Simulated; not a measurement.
# C (Diamond): response to strain, displacements and fields

Aim: for C (Diamond), compute its response, get the zone-centre modes and compute the elastic constants.

Program: an electronic-structure code. Level of theory: DFT PBE, scalar-relativistic, plane waves, PAW. These are calculated values, not measurements.

8 further runs of the same task are left out: 8 set aside as unsound or not needed.

**The experiment to reproduce.**

“Orientation Dependence of Cathodoluminescence and Photoluminescence Spectroscopy of Defects in Chemical-Vapor-Deposited Diamond Microcrystal”, 2020, pmc:7730111 reports, for a bulk crystal of C at 300 K: Raman line 1330.6 cm⁻¹.

“Equation of state of cubic boron nitride at high pressures and temperatures”, 2007, arxiv:cond-mat/0702656 quotes, for a bulk crystal of C: bulk modulus 444.8 ± 0.8 GPa.

The results are compared with them further down.

## Step 1: The structure to begin with

The structure is cubic, space group Fd-3m (No. 227). The conventional cell has a = 3.575 Å, b = 3.575 Å, c = 3.575 Å, α = 90.00°, β = 90.00°, γ = 90.00°. C (site symmetry -43m) is surrounded by 4 C at 1.55 Å.

Structure file:

```cif
data_structure
_symmetry_space_group_name_H-M 'P 1'
_symmetry_Int_Tables_number 1
_cell_length_a 2.5278
_cell_length_b 2.5278
_cell_length_c 2.5278
_cell_angle_alpha 60.000
_cell_angle_beta 60.000
_cell_angle_gamma 60.000
_cell_volume 11.42
loop_
_atom_site_label
_atom_site_type_symbol
_atom_site_fract_x
_atom_site_fract_y
_atom_site_fract_z
_atom_site_occupancy
C1 C 0.00000 0.00000 0.00000 1
C2 C 0.25000 0.25000 0.25000 1
```

It is the result of an earlier relaxation at this level (volume 5.71 Å³/atom; gap on the mesh: 4.42 eV).

## Step 2: Phonons at the zone centre

The input, input.yaml:

```yaml
crystal:
  lattice:
    - [0.0, 1.787448637, 1.787448637]
    - [1.787448637, 0.0, 1.787448637]
    - [1.787448637, 1.787448637, 0.0]
  atoms:
    - { symbol: C, position: [0.0, 0.0, 0.0] }
    - { symbol: C, position: [0.25, 0.25, 0.25] }
basis:
  ecutwfc: 420
kpoints:
  mp_grid: { grid: [4, 4, 4] }
hamiltonian:
  xc: pbe
scf:
  occupations: { method: fixed }
output:
  eigenvalues: true
phonons:
  method: dfpt
  dielectric: true
  rigid_motions: translations
  eigenvectors: true
```

On the command line:

```sh
> dft run input.yaml --threads 1 --pin off --max-ram 2560MiB --backend cpu --events-out ev --progress --plain --runs-dir out
```

Log, cut to the lines that bear on the results:

```text
Warning: RAYON_NUM_THREADS=1 ignored (pool sized by the plan → 1); use --threads N
[...]
Pseudopotentials: kind: paw
Pseudopotential: C, paw, valence charge 4, recommended cutoff 420 eV (normal), C.paw
Functional definition: PBE
[...]
Crystal: 2 atoms, lattice volume = 11.422 Å³
Basis set: ecut = 420 eV, 229 PW (Γ), exchange–correlation on 40×40×40 points (8 copies of the dense FFT grid, shifted against one another)
Bands: 8, of which v1, the nominal top of the filled ones, is band 4 counted from 1 (3 counted from 0)
Symmetry: 48 space group operations
k-points: 18 of 64 (irreducible under 4 space group operations, time reversal used)
[...]
SCF iter   1: F=—  HF=-501.483936 eV  |F-HF|=—  |Δ(HF+E_count)|=         —  Δρ=3.92e-3  dr2=1.27e-3  ethr=1.77e-3  ⟨swp⟩=3.9  Hψ=858  notcnv=0  defer=31
[...]
NSCF: frozen V_eff on 1 k-points
DFPT response loops at Γ: preconditioner auto → none (the input reference at scf.mixing.eps_inf says where Resta's filter doesn't serve); β = 0.50; Broyden in place of MSR1
── the response to a field inside a basis, on 6×6×6 k-points: an SCF that follows is theirs, and a resumed run solves both again ──
Bands: 5, of which v1, the nominal top of the filled ones, is band 4 counted from 1 (3 counted from 0)
[...]
Eigensolver: Dense (28 Hₖ)
[...]
SCF iter   4: F=-501.620670 eV  HF=-501.620670 eV  |F-HF|=1.27e-9  |Δ(HF+E_count)|=   2.17e-7  Δρ=3.41e-6  dr2=4.43e-10  ethr=4.10e-9
[...]
DFPT response loops at Γ: mixed as the last ones told, above
[...]
WARN: field response: ε∞ stands inside a basis, on 6×6×6 points; the force constants stand on the 4×4×4 k-mesh, whose period is 8.98 times the interband length at k = (0.0000, 0.0000, 0.0000), direct gap 5.567 eV, under 14: take them and everything formed from them as unconverged, and [...]
  ASR residual per site (eV/Å²): 5.58e-5 5.58e-5
  Γ frequencies (cm⁻¹): 0.00 0.00 0.00 1314.16 1314.16 1314.16
  ε∞ (high-frequency dielectric tensor):
        5.854577    -0.000000     0.000000
       -0.000000     5.854577    -0.000000
        0.000000    -0.000000     5.854577
  ε⁰ (static dielectric tensor: ions relaxed, cell fixed):
        5.854577    -0.000000     0.000000
       -0.000000     5.854577    -0.000000
        0.000000    -0.000000     5.854577
  ε⁰ − ε∞ (ionic part):
        0.000000     0.000000    -0.000000
        0.000000     0.000000    -0.000000
       -0.000000    -0.000000     0.000000
  softest optical mode at Γ: 1314.16 cm⁻¹; the repairs (sum rule, projections) moved no ω² at Γ by more than (1.12 cm⁻¹)²
  Born effective charges Z* (e; rows j = field, columns β = displacement):
    site 0:
         0.00000   -0.00000    0.00000
         0.00000    0.00000    0.00000
        -0.00000    0.00000    0.00000
    site 1:
         0.00000    0.00000   -0.00000
        -0.00000    0.00000   -0.00000
         0.00000   -0.00000    0.00000
  Z* charge neutrality: 9.351e-4 e pre-enforcement
  solved inside a basis spanned on kpoints, on 6×6×6 k-points, its susceptibility summed on 10×10×10: ε∞ is read to err by 2.1e-2, Z* by 4.7e-3 e (field_mesh: kpoints solves on kpoints)
  optical modes at Γ without the LO–TO term, one row a degenerate level:
      ω (cm⁻¹)  modes    IR ((D/Å)²/amu)
       1314.16      3             0.0000
  optical modes at Γ + LO–TO along q̂ = [1.0000, 0.0000, 0.0000]:
      ω (cm⁻¹)  modes    IR ((D/Å)²/amu)
       1314.16      3             0.0000
  optical modes at Γ + LO–TO along q̂ = [0.0000, 1.0000, 0.0000]:
      ω (cm⁻¹)  modes    IR ((D/Å)²/amu)
       1314.16      3             0.0000
  optical modes at Γ + LO–TO along q̂ = [0.0000, 0.0000, 1.0000]:
      ω (cm⁻¹)  modes    IR ((D/Å)²/amu)
       1314.16      3             0.0000
```

It took 5.7 s on 1 thread of Intel Xeon Platinum 8259CL at 2.50GHz (Skylake/Cascade Lake), shared host; peak memory 0.45 GiB.

Optical levels at the zone centre, without the three acoustic modes and without the macroscopic field of LO modes (i: imaginary):

| cm⁻¹ | modes | IR intensity ((D/Å)²/amu) |
| --- | --- | --- |
| 1314 | 3 | 0.00 |

Displacements in the lowest optical mode (1314 cm⁻¹), eigenvector over the root of the mass, scaled so that the longest move is 1. It is one member of a degenerate level, so its direction within the level is arbitrary.

| atom | x | y | z |
| --- | --- | --- | --- |
| C1 | 0.00 | 0.00 | 1.00 |
| C2 | 0.00 | 0.00 | -1.00 |

Born effective charges (e), diagonal parts, one row a distinct site:

| atom | Z*xx | Z*yy | Z*zz | mean |
| --- | --- | --- | --- | --- |
| C1 | 0.00 | 0.00 | 0.00 | 0.00 |

## Step 3: Strained cells: the elastic tensor

Edit input.yaml of step 2 so:

```diff
@@ -17,7 +17,7 @@
 output:
+  forces: true
+  stress: true
   eigenvalues: true
-phonons:
-  method: dfpt
-  dielectric: true
-  rigid_motions: translations
-  eigenvectors: true
+elastic:
+  mode: relaxed_ion
+  stencil: two_point
```

On the command line:

```sh
> dft run input.yaml --threads 1 --pin off --max-ram 2560MiB --backend cpu --events-out ev --progress --plain --runs-dir out
```

Log, cut to the lines that bear on the results:

```text
Warning: RAYON_NUM_THREADS=1 ignored (pool sized by the plan → 1); use --threads N
[...]
[... 3 set-up lines as earlier in the session ...]
[...]
Crystal: 2 atoms, lattice volume = 11.422 Å³
Basis set: ecut = 420 eV, 229 PW (Γ), exchange–correlation on 36×36×36 points (8 copies of the dense FFT grid, shifted against one another)
Bands: 8, of which v1, the nominal top of the filled ones, is band 4 counted from 1 (3 counted from 0)
[... 1 set-up line as earlier in the session ...]
Space group: Fd-3m (ITA 227), of the structure as read, at distance tolerance 2.3e-5 Å
k-points: 8 of 64
[...]
SCF iter   1: F=—  HF=-501.483928 eV  |F-HF|=—  |Δ(HF+E_count)|=         —  Δρ=3.92e-3  dr2=1.27e-3  ethr=1.77e-3  ⟨swp⟩=3.9  Hψ=379  notcnv=0  defer=13
[...]
  moduli (Voigt/Reuss/Hill, GPa): K = 434.94/434.94/434.94   G = 512.07/507.60/509.84   E = 1099.79   ν = 0.079
  mechanically stable: yes (min eigenvalue of sym C = 550.36 GPa)
  strain η (Voigt 11):  stress-route row diagonal C_11 = 1041.10 GPa, energy-path curvature d²(F+E_count+ΔE)/dδ²/Ω₀ = 1033.37 GPa
         δ    σ_11 (GPa)             F (eV)   n_scf  n_hpsi   n_pw
    -2.000e-3      -2.0926        -501.4834066       6    1973    229   relax 0 steps, max|allowed force component| 2.78e-17 eV/Å
     2.000e-3       2.0718        -501.4835800       5    1641    229   relax 0 steps, max|allowed force component| 1.39e-17 eV/Å
  strain η (Voigt 23):  stress-route row diagonal C_44 = 550.36 GPa, energy-path curvature d²(F+E_count+ΔE)/dδ²/Ω₀ = 549.79 GPa
         δ    σ_23 (GPa)             F (eV)   n_scf  n_hpsi   n_pw
    -2.000e-3      -1.1007        -501.4835641       2    1573    229   relax 3 steps, max|allowed force component| 2.54e-7 eV/Å
     2.000e-3       1.1007        -501.4835641       2    1573    229   relax 2 steps, max|allowed force component| 5.17e-7 eV/Å
```

Wall time 2.4 s (1 thread of Intel Xeon Platinum 8259CL at 2.50GHz (Skylake/Cascade Lake), shared host); peak memory 0.39 GiB.

What follows for a polycrystal (Hill averages; density 3.492 g/cm³):

| quantity | value |
| --- | --- |
| bulk modulus B | 434.9 GPa |
| shear modulus G | 509.8 GPa |
| B/G | 0.85 |
| universal anisotropy index | 0.04 |
| sound speeds v_l, v_t | 17866, 12082 m/s |
| Debye temperature Θ | 2196 K |

Young's modulus by Cartesian direction:

| direction | E (GPa) |
| --- | --- |
| (1, 0, 0) | 1011 |
| (0, 1, 0) | 1011 |
| (0, 0, 1) | 1011 |
| (1, 1, 0) | 1120 |
| (1, 0, 1) | 1120 |
| (0, 1, 1) | 1120 |
| (1, 1, 1) | 1161 |

## Step 4: Results

| quantity | value |
| --- | --- |
| optical modes at Γ | 1314 cm⁻¹ |
| ε∞, principal values | 5.85 |
| ε0 with the ions free | 5.9 |
| mean Born charges | C +0.00 e |
| C11, C12, C44 (relaxed-ion) | 1041, 132, 550 GPa |
| B, G, E (Hill) (relaxed-ion) | 435, 510, 1100 GPa |
| Poisson ratio (relaxed-ion) | 0.08 |
| Debye temperature | 2196 K |

In words: All optical modes at Γ are real, so no distortion that keeps the cell lowers the energy to second order; that says nothing of other wave vectors. The ions give 0 % of the static dielectric constant. The log warns that the force constants on this k mesh, and the frequencies and static response formed from them, are not converged. Measured lines, each beside the nearest calculated frequency (matched by position alone): 1331 measured, 1314 calculated cm⁻¹; the first is 1330.6 cm⁻¹ (300 K; “Orientation Dependence of Cathodoluminescence and Photoluminescence Spectroscopy of Defects in Chemical-Vapor-Deposited Diamond Microcrystal”, 2020, pmc:7730111). The tensor is positive definite (least eigenvalue 550 GPa), so the crystal resists every homogeneous strain. B/G = 0.85 lies under 1.75, which by Pugh's rule of thumb suggests brittle behaviour; the elastic response is close to isotropic. A measured bulk modulus of C is 444.8 GPa (quoted in “Equation of state of cubic boron nitride at high pressures and temperatures”, 2007, arxiv:cond-mat/0702656); the calculated 435 GPa misses it by -2.2 %. 3 values of this kind are on record (442 to 444.8 GPa); this one was drawn at random among those near their median, those with a stated uncertainty first. The run is for a static lattice at zero temperature.
